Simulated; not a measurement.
# HCOOH on several surfaces: where does it stick?

Plane-wave DFT, PBE+D3(BJ), scalar-relativistic PAW potentials, cutoff 420 eV, no spin-orbit coupling; no spin polarisation. One HCOOH on the relaxed slab of each surface, relaxed from 2 starts; the lowest end is kept. E_ads counts from the clean slab and the free molecule, negative is bound, no zero-point or thermal terms.

| surface | area per molecule (Å²) | slab thickness (Å) |
| --- | --- | --- |
| GaN (P6_3mc)(100), top plane GaN closed with Cl | 33 | 6.5 |
| TiC (Fm-3m)(100), top plane TiC | 37 | 6.4 |
| ZnO (P6_3mc)(100), top plane ZnO | 34 | 6.6 |
| ZrN (Fm-3m)(111), top plane Zr | 36 | 6.6 |

Task: Order the surfaces by binding, and say what becomes of the molecule.

Result:
```csv
surface,E_ads (eV),ends as,lowest atom over the slab (Å)
"ZrN (Fm-3m)(111), top plane Zr",-2.73,one piece,1.62
"TiC (Fm-3m)(100), top plane TiC",-0.98,one piece,1.73
"ZnO (P6_3mc)(100), top plane ZnO",-0.66,one piece,2.01
"GaN (P6_3mc)(100), top plane GaN closed with Cl",-0.32,one piece,1.20
```

Task: What does that mean for selective growth or etching at 400 K?

Result: Where it stays in one piece the residence time is τ = 10⁻¹³ s × exp(−E_ads/k_BT): ZrN (Fm-3m)(111), top plane Zr 10^21 s, TiC (Fm-3m)(100), top plane TiC 10^-1 s, ZnO (P6_3mc)(100), top plane ZnO 10^-5 s, GaN (P6_3mc)(100), top plane GaN closed with Cl 10^-9 s. Times of over a second mean that it doesn't desorb within a process step: it stays, reacts or is displaced. The spread of 2.41 eV between the strongest and the weakest surface is 70 k_BT, which favours ZrN (Fm-3m)(111), top plane Zr. Selectivity in a process also hangs on barriers, coverage, defects and the groups that really cover the surface; few starts were tried, so lower ends can exist.

Spin was left out for TiC (Fm-3m)(100), top plane TiC, where a magnetic state may lie lower. Slabs are thin, meshes coarse (errors of a tenth or two of an eV), and their faces ideal or simply closed, not reconstructed as in a reactor.

Cost: about 440 core-minutes for the runs cited, on Arm Neoverse V2, Intel Xeon 6975P-C (Granite Rapids), Intel Xeon Platinum 8488C (Sapphire Rapids) (shared hosts).